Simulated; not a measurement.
A first try at a projected density of states of CaSb2, space group P2_1/m, using the program's Python interface.

The script, `run_pdos.py`:
```python
'''Projected density of states of CaSb2.'''

import warnings

import dft
import numpy as np

warnings.simplefilter('ignore', dft.DeckWarning)

xtal = (
    dft.Lattice.from_parameters(4.696732, 4.270804, 9.00104, alpha=90.0, beta=103.02943, gamma=90.0)
    .atom('Ca', [0.409288, 0.25, 0.287782])
    .atom('Ca', [0.590712, 0.75, 0.712218])
    .atom('Sb', [0.800392, 0.25, 0.019473])
    .atom('Sb', [0.199608, 0.75, 0.980527])
    .atom('Sb', [0.04999, 0.25, 0.616972])
    .atom('Sb', [0.95001, 0.75, 0.383028])
)

setup = (
    xtal.calculation()
    .functional('PBEsol', dispersion='d3bjatm')
    .basis(630)
    .kpoints(3, 3, 2)
    .occupations(dft.OccupationsMethod.FIXED)
    .scf(tolerance=1e-08)
    .scf(extra_bands=18)
    .density_of_states(projected=True, energy_step=0.05)
)
def show(event):
    row = event['data']
    if event['event'] == 'scf_iter' and row.get('harris_foulkes_ev') is not None:
        print(f'  iteration {row["iter"]:3d}  Harris-Foulkes {row["harris_foulkes_ev"]:.5f} eV  residual {row["dr2_ev"]:.2e}')


result = setup.session().plan().execute(on_event=show)
r = result.report

dos = result.density_of_states()
energy = np.asarray(dos.energies_ev) - dos.fermi_ev
curves = {}
for site in result.projected_density_of_states().sites:
    for shell in site.shells:
        weight = sum(np.sum(curve.g_bin_mean_per_ev, axis=0) for curve in shell.curves)
        name = f'{site.species} {shell.label}'
        curves[name] = curves.get(name, 0) + weight

step = energy[1] - energy[0]
windows = [(-10, -5), (-5, 0), (0, 6)]
print('states by shell in windows of E - E_F (eV):', windows)
for name, g in curves.items():
    print(f'{name:8s}', ' '.join(f'{step * g[(energy >= a) & (energy < b)].sum():8.3f}' for a, b in windows))
filled = (energy < 0) & (energy > -10)
for name, g in curves.items():
    if g[filled].sum() * step > 0.5:
        print(f'centre of {name}: {np.average(energy[filled], weights=g[filled]):.2f} eV')
```

`python run_pdos.py` gives:
```text
  iteration   1  Harris-Foulkes -29226.08982 eV  residual 4.41e-02
RunWarning: iter 1: σ=0 fill of 40 bands saw a band overlap (occupied 9.7071 eV > unoccupied 9.6372 eV) — on an unconverged iterate often a transient of an unconverged empty band; one that stands at [...]
  iteration   2  Harris-Foulkes -29226.08024 eV  residual 4.30e-03
  iteration   3  Harris-Foulkes -29226.07957 eV  residual 4.61e-04
  iteration   4  Harris-Foulkes -29226.07958 eV  residual 2.33e-05
  iteration   5  Harris-Foulkes -29226.07958 eV  residual 7.97e-07
  iteration   6  Harris-Foulkes -29226.07951 eV  residual 5.19e-08
  iteration   7  Harris-Foulkes -29226.07951 eV  residual 2.49e-09
RunWarning: the bands overlap at the fill by count (40 filled at each k-point of a channel): the highest filled level, 9.748759 eV at k-index 0, stands 0.1148 eV over the lowest empty one, 9.633972 [...]
states by shell in windows of E - E_F (eV): [(-10, -5), (-5, 0), (0, 6)]
Ca 3S       0.002    0.014    0.011
Ca 4S       0.096    0.475    2.386
Ca 3P       0.009    0.056    0.010
Sb 5S       3.337    0.776    0.641
Sb 5P       1.122   13.272    8.207
Sb 4D       0.002    0.008    0.008
centre of Ca 4S: -4.24 eV
centre of Sb 5S: -7.46 eV
centre of Sb 5P: -3.11 eV
```
(Warnings from the package without file and line, shortened.)

No error stopped it. What is wrong with the input all the same?

The fault: fixed occupations, though the bands overlap at this level of theory. The change:

`run_pdos.py`
```python
'''Projected density of states of CaSb2.'''

import warnings

import dft
import numpy as np

warnings.simplefilter('ignore', dft.DeckWarning)

xtal = (
    dft.Lattice.from_parameters(4.696732, 4.270804, 9.00104, alpha=90.0, beta=103.02943, gamma=90.0)
    .atom('Ca', [0.409288, 0.25, 0.287782])
    .atom('Ca', [0.590712, 0.75, 0.712218])
    .atom('Sb', [0.800392, 0.25, 0.019473])
    .atom('Sb', [0.199608, 0.75, 0.980527])
    .atom('Sb', [0.04999, 0.25, 0.616972])
    .atom('Sb', [0.95001, 0.75, 0.383028])
)

setup = (
    xtal.calculation()
    .functional('PBEsol', dispersion='d3bjatm')
    .basis(630)
    .kpoints(3, 3, 2)
    .occupations('fermi_dirac', width=0.1)
    .scf(tolerance=1e-08)
    .scf(extra_bands=18)
    .density_of_states(projected=True, energy_step=0.05)
)
def show(event):
    row = event['data']
    if event['event'] == 'scf_iter' and row.get('harris_foulkes_ev') is not None:
        print(f'  iteration {row["iter"]:3d}  Harris-Foulkes {row["harris_foulkes_ev"]:.5f} eV  residual {row["dr2_ev"]:.2e}')


result = setup.session().plan().execute(on_event=show)
r = result.report

dos = result.density_of_states()
energy = np.asarray(dos.energies_ev) - dos.fermi_ev
curves = {}
for site in result.projected_density_of_states().sites:
    for shell in site.shells:
        weight = sum(np.sum(curve.g_bin_mean_per_ev, axis=0) for curve in shell.curves)
        name = f'{site.species} {shell.label}'
        curves[name] = curves.get(name, 0) + weight

step = energy[1] - energy[0]
windows = [(-10, -5), (-5, 0), (0, 6)]
print('states by shell in windows of E - E_F (eV):', windows)
for name, g in curves.items():
    print(f'{name:8s}', ' '.join(f'{step * g[(energy >= a) & (energy < b)].sum():8.3f}' for a, b in windows))
filled = (energy < 0) & (energy > -10)
for name, g in curves.items():
    if g[filled].sum() * step > 0.5:
        print(f'centre of {name}: {np.average(energy[filled], weights=g[filled]):.2f} eV')
```

The mended script runs so:

```console
$ python run_pdos.py
  iteration   1  Harris-Foulkes -29226.13241 eV  residual 2.63e-02
  iteration   2  Harris-Foulkes -29226.13069 eV  residual 9.37e-03
  iteration   3  Harris-Foulkes -29226.12936 eV  residual 1.95e-03
  iteration   4  Harris-Foulkes -29226.12910 eV  residual 2.68e-04
  iteration   5  Harris-Foulkes -29226.12906 eV  residual 5.69e-05
  iteration   6  Harris-Foulkes -29226.12905 eV  residual 4.68e-06
  iteration   7  Harris-Foulkes -29226.12899 eV  residual 4.07e-07
  iteration   8  Harris-Foulkes -29226.12899 eV  residual 4.01e-08
  iteration   9  Harris-Foulkes -29226.12899 eV  residual 5.16e-09
states by shell in windows of E - E_F (eV): [(-10, -5), (-5, 0), (0, 6)]
Ca 3S       0.001    0.015    0.010
Ca 4S       0.071    0.500    2.292
Ca 3P       0.008    0.057    0.010
Sb 5S       3.334    0.782    0.632
Sb 5P       0.583   13.778    8.174
Sb 4D       0.002    0.009    0.007
centre of Ca 4S: -4.10 eV
centre of Sb 5S: -7.31 eV
centre of Sb 5P: -2.97 eV
```

What to keep in mind:
- These settings explore the input space; cutoff and mesh may be short of convergence.
- Dispersion corrections can be off by several per cent in the lattices of metals, and by several GPa in the pressure at a fixed cell.
- The mesh is modest for a metal, so energies can be off by several to tens of meV an atom and pressures by half a GPa or more; differences at equal mesh fare better.
- The empty d shell of the heavier alkali and alkaline-earth atoms, which makes much of a conduction band, may have no channel.
- The structure comes from a database of computed cells and needn't be a stable or known phase.
- Curves are summed over the cell's atoms. Only shells that the potentials hold have channels, so projections don't add up to the total, least of all where a shell is missing (p of most metals); heights and places of peaks move with the mesh.
- The computed bands are complete only to about 5.7 eV above the Fermi level; beyond that the density of states is undercounted.
- A band centre counts only the states inside the window taken.
- Run time: 9.5 s on 1 thread of Arm Neoverse V1, on a shared host, peak memory 0.56 GiB.
